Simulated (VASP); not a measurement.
Runs of VASP 6.6.1 on ZnO (zincite). The structure is hexagonal, space group P6_3mc (No. 186). Conventional cell: a = 3.249 Å, b = 3.249 Å, c = 5.206 Å, α = 90.00°, β = 90.00°, γ = 120.00°. Around Zn (site symmetry 3m) lie 4 O at 1.97 to 1.98 Å. O (site symmetry 3m) is surrounded by 4 Zn at 1.97 to 1.98 Å. 

```csv
task,level,cell,cutoff (eV),smearing,gap on the mesh (eV),pressure (GPa),relaxed volume (Å³/atom),largest force (eV/Å)
relaxation of the atoms,r2SCAN,"atoms relaxed from: atoms moved at random, drawn with an rms of 0.02 Å",520,gaussian 0.05 eV,1.23,-0.1,-,0.01
single point,r2SCAN,as given,520,fermi-dirac 0.05 eV,1.23,-0.2,-,0.09
relaxation of cell and atoms,r2SCAN,relaxed,600,gaussian 0.05 eV,1.23,0.0,11.87,-
relaxation of cell and atoms,r2SCAN+D3(BJ),relaxed,600,gaussian 0.05 eV,(a),0.0,11.75,-
relaxation of cell and atoms,revTPSS,relaxed,600,gaussian 0.05 eV,(b),0.0,12.05,-
```

Alike in all rows: potentials or basis VASP PAW PBE potentials, release 64 (Zn, O); no spin polarisation; k mesh 9 × 9 × 5.

Q: Estimate the missing entries.

A: (a) 1.24; (b) 0.67.

Caveats: the PAW data sets were made with another functional, which shifts forces and pressure a little.

Time and hardware: 5 timed runs behind this (inputs of 4 atoms) took 3.5 to 47 min of wall time each (median 21 min), on one MPI rank of Intel Xeon Platinum 8375C (Ice Lake). Of these: r2SCAN single point, 3.5 min; r2SCAN relaxation, 47 min. Launch command: `mpirun -np 1 vasp_std > vasp.out`. Each time covers all that its run computed. The hosts were shared, so the times are rough.
